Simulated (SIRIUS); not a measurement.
Mo2C:

```
CELL_PARAMETERS angstrom
3.05605 0.00000 0.00000
-1.52802 2.64662 0.00000
0.00000 0.00000 4.63896
ATOMIC_POSITIONS crystal
Mo 0.18453 0.62438 0.20410
Mo 0.53661 0.09350 0.82639
C 0.27886 0.28212 0.46951
```

The cell comes from a database or a generator and needn't be the stable form of this composition.

The cell isn't the ideal one: all atoms moved at random.

Program: SIRIUS 7.12.0. Alike in all runs: task single point; level PBEsol+U; potentials or basis PseudoDojo 0.4.1 PBE standard (scalar relativistic); no spin polarisation; cell all atoms moved at random; k mesh 5 × 5 × 3; cutoff (eV) 1127; smearing fermi-dirac 0.05 eV; the mesh is coarse, so values aren't converged.

Order these runs on this cell by their pressure, lowest first.
A. U Mo d U = 6 eV
B. U Mo d U = 4 eV
C. U Mo d U = 8 eV

B (35.3 GPa), A (38.0 GPa), C (49.9 GPa).

Caveats: all runs use coarse meshes; the pressure on the cell as given is tens of GPa; the potentials were made for another functional, which shifts forces and pressure; U without spin polarisation on a metal has little footing; the U is typed as a test and isn't derived for this compound.

Timing: 3 timed runs behind this (PBEsol+U single point; inputs of 3 atoms) needed 65 s to 3.9 min of wall time each, on one thread of Intel Xeon 6975P-C (Granite Rapids). The hosts were shared with other jobs, which can slow a run.
